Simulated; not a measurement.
# La5Al15Au5O: frames of a relaxation, O_i, charge +0, atoms relaxed at the host's cell

Computed with a plane-wave PAW code (scalar-relativistic, PAW set soft_2): PBE, no spin polarisation, 420 eV cutoff, k-mesh 3×3×3.

Positions in Å and forces in eV/Å; free energies count from the last frame.

```
26
Lattice="-6.582 2.194 -5.476 -2.194 -6.582 5.476 2.194 6.582 5.476" Properties=species:S:1:pos:R:3:forces:R:3 pbc="T T T" step=1 dE=1.717eV
Al   -4.389   -4.457    4.414    0.169    0.332   -0.371
Al   -6.575    2.184   -1.073   -0.055    0.066   -0.217
Al   -4.388    4.388    4.361   -0.050   -0.120   -0.082
Al   -4.388    0.000    4.361   -0.042   -0.004   -0.011
Al    0.000    4.388    4.361    0.017   -0.013   -0.051
Al   -2.194    0.000    2.745   -0.091    0.028    0.053
Al   -6.582    0.000    2.745   -0.010   -0.047    0.174
Al   -4.375    2.198   -2.755    0.029    0.013   -0.182
Al   -2.194    4.388    2.745    0.004   -0.024    0.150
Al    0.000    2.194    8.221    0.001   -0.032    0.130
Al   -4.388    2.194    2.745    0.024   -0.042    0.469
Al   -2.194    0.000    8.221   -0.040    0.040    0.127
Al    0.000    2.194    2.745    0.044   -0.119    0.177
Al   -6.582    0.000   -2.731   -0.027    0.132    0.136
Al   -4.388   -2.194    2.745   -0.029   -0.210    0.231
Au   -2.194    2.194    1.403    0.611   -0.021    0.699
Au   -6.582    2.194    1.403   -0.845   -0.039    0.819
Au   -6.582   -2.194    1.403   -0.046   -0.039    0.024
Au   -2.194    6.582    1.403    0.030    0.031    0.021
Au   -2.194   -2.194    1.403   -0.027    0.022    0.085
La   -2.194    2.194    5.349    0.169   -0.085   -0.085
La   -6.582    2.194    5.349   -0.098   -0.009    0.002
La   -4.439    4.379    0.008    0.416    1.227   -0.039
La   -4.413   -0.045   -0.076    0.080   -0.787    0.336
La   -2.194   -2.194    5.349   -0.068   -0.022    0.026
O    -4.473    2.194   -0.372   -0.165   -0.278   -2.624
```

```
26
Lattice="-6.582 2.194 -5.476 -2.194 -6.582 5.476 2.194 6.582 5.476" Properties=species:S:1:pos:R:3:forces:R:3 pbc="T T T" step=3 dE=0.553eV
Al   -4.366   -4.408    4.397   -0.250    0.069    0.280
Al   -6.593    2.191   -1.084    0.528   -0.024    0.417
Al   -4.394    4.371    4.361    0.010    0.002    0.052
Al   -4.391   -0.001    4.368    0.037    0.021    0.035
Al    0.003    4.384    4.369   -0.011   -0.002    0.103
Al   -2.207   -0.002    2.762   -0.082   -0.030    0.025
Al   -6.585   -0.013    2.779   -0.008   -0.018    0.053
Al   -4.370    2.198   -2.828   -0.019   -0.041    0.710
Al   -2.191    4.390    2.776    0.009    0.020    0.064
Al    0.003    2.195    8.244    0.106    0.013   -0.010
Al   -4.389    2.186    2.792   -0.032   -0.014   -0.209
Al   -2.225    0.009    8.261   -0.157    0.028    0.104
Al    0.025    2.178    2.784    0.059    0.006    0.028
Al   -6.585    0.017   -2.708   -0.051   -0.009    0.008
Al   -4.392   -2.223    2.778    0.016   -0.039   -0.008
Au   -2.132    2.194    1.462   -0.129    0.021   -0.013
Au   -6.664    2.187    1.473    0.113   -0.013    0.008
Au   -6.582   -2.191    1.404    0.010    0.061    0.000
Au   -2.196    6.576    1.407   -0.043   -0.054    0.039
Au   -2.199   -2.193    1.420   -0.013   -0.022    0.065
La   -2.166    2.179    5.344    0.001   -0.023    0.077
La   -6.601    2.194    5.357   -0.036    0.015    0.090
La   -4.393    4.449   -0.012    0.043   -0.190    0.026
La   -4.404   -0.084   -0.033    0.015    0.275    0.079
La   -2.200   -2.196    5.362    0.031    0.010    0.055
O    -4.481    2.193   -0.764   -0.147   -0.061   -2.076
```

```
26
Lattice="-6.582 2.194 -5.476 -2.194 -6.582 5.476 2.194 6.582 5.476" Properties=species:S:1:pos:R:3:forces:R:3 pbc="T T T" step=9 dE=0.000eV
Al   -4.193   -4.396    4.392   -0.005    0.000    0.000
Al   -6.610    2.193   -1.042   -0.003   -0.001    0.002
Al   -4.335    4.372    4.428   -0.003    0.002    0.002
Al   -4.360   -0.012    4.390    0.002   -0.003    0.000
Al    0.011    4.395    4.418    0.001    0.000    0.000
Al   -2.182    0.002    2.778   -0.004    0.001   -0.001
Al   -6.582   -0.001    2.818   -0.002    0.001   -0.001
Al   -4.222    2.178   -2.879    0.005    0.006   -0.001
Al   -2.169    4.373    2.809    0.002   -0.003   -0.004
Al    0.117    2.203    8.260    0.005    0.000   -0.002
Al   -4.413    2.192    2.790   -0.001    0.000   -0.002
Al   -2.249    0.011    8.293    0.001   -0.002    0.002
Al   -0.056    2.241    2.767   -0.002    0.001   -0.001
Al   -6.630   -0.049   -2.700   -0.005   -0.002    0.001
Al   -4.400   -2.229    2.781    0.001    0.005    0.004
Au   -2.232    2.198    1.425    0.004   -0.003    0.001
Au   -6.656    2.197    1.498   -0.004    0.000    0.001
Au   -6.620   -2.169    1.456    0.001    0.004   -0.002
Au   -2.241    6.535    1.430   -0.001    0.001    0.003
Au   -2.227   -2.196    1.440    0.003    0.001    0.000
La   -2.158    2.177    5.382   -0.001    0.001   -0.003
La   -6.562    2.170    5.410    0.002   -0.002   -0.002
La   -4.381    4.364   -0.074    0.002    0.001    0.001
La   -4.390    0.016   -0.040    0.002    0.001    0.000
La   -2.168   -2.173    5.392    0.001    0.000    0.002
O    -4.766    2.186   -1.149    0.000   -0.007    0.001
```

Wall times: PBE single point (25 atoms), 5.7 s; PBE cell relaxation (5 atoms), 16 s; PBE relaxation (26 atoms), 3.1 min. They ran on 8 threads of Arm Neoverse V2. Launch command: `dft run input.yaml --threads 8 --pin off --max-ram 14336MiB --backend cpu --events-out ev --progress --plain --runs-dir out`. This isn't a like-for-like benchmark. The machines were shared with other jobs. The program was a development build.
